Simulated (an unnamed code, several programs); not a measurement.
K2NaAlH6 (Fm-3m) from a database structure, relaxed with r2SCAN in the unnamed code (plane waves, PAW): space group Fm-3m (No. 225), cubic; a = 8.043 Å in the conventional setting, 13.01 Å³ an atom. K has 12 H at 2.85 Å; Na has 6 H at 2.26 Å; Al has 6 H at 1.76 Å; H has 1 Al at 1.76 Å and 1 Na at 2.26 Å and 4 K at 2.85 Å. The cell was then scaled with its shape and fractional coordinates held, which makes it stiffer than a relaxed compression. The values are computed, spin-unpolarised, and not measurements.

```csv
V (Å³/atom),E (meV/atom)
12.228,5.80
13.009,0.00
13.399,1.28
13.789,4.86
```

(1) Pass a cubic E = c₀ + c₁u + c₂u² + c₃u³, with u = V − 13.106 Å³, through these points.

(2) Where is the minimum, and what bulk modulus follows?

(3) Predict the energy and the pressure at the withheld volume, 12.618 Å³.

Results:

(1) c₀ = 0.08, c₁ = +1.693, c₂ = 8.453, c₃ = -1.0147 (meV and Å³).

(2) dE/du = 0 at u = -0.098, so V₀ = 13.01 Å³. B = V₀ d²E/dV² = 13.01 × (2c₂ + 6c₃u) = 13.01 × 17.504 = 228 meV/Å³, and 1 meV/Å³ is 0.16022 GPa: 36 GPa. A third-order Birch-Murnaghan fit to all five points gives 13.01 Å³ and 36 GPa.

(3) With u = -0.488: E ≈ 1.38 meV and P = −dE/dV ≈ +1.17 GPa. The run gives 1.38 meV and, from its stress, +1.16 GPa.

Run times: 5 of the runs behind this (r2SCAN single point; inputs of 10 atoms) needed 2.4 to 2.5 s of wall time each (median 2.5 s), on 2 threads of Arm Neoverse V2. Launch command: `dft run input.yaml --threads 2 --pin off --max-ram 3686MiB --backend cpu --events-out ev --progress --plain --runs-dir out`. The hosts were shared, so the times are rough. The unnamed code was a development build.
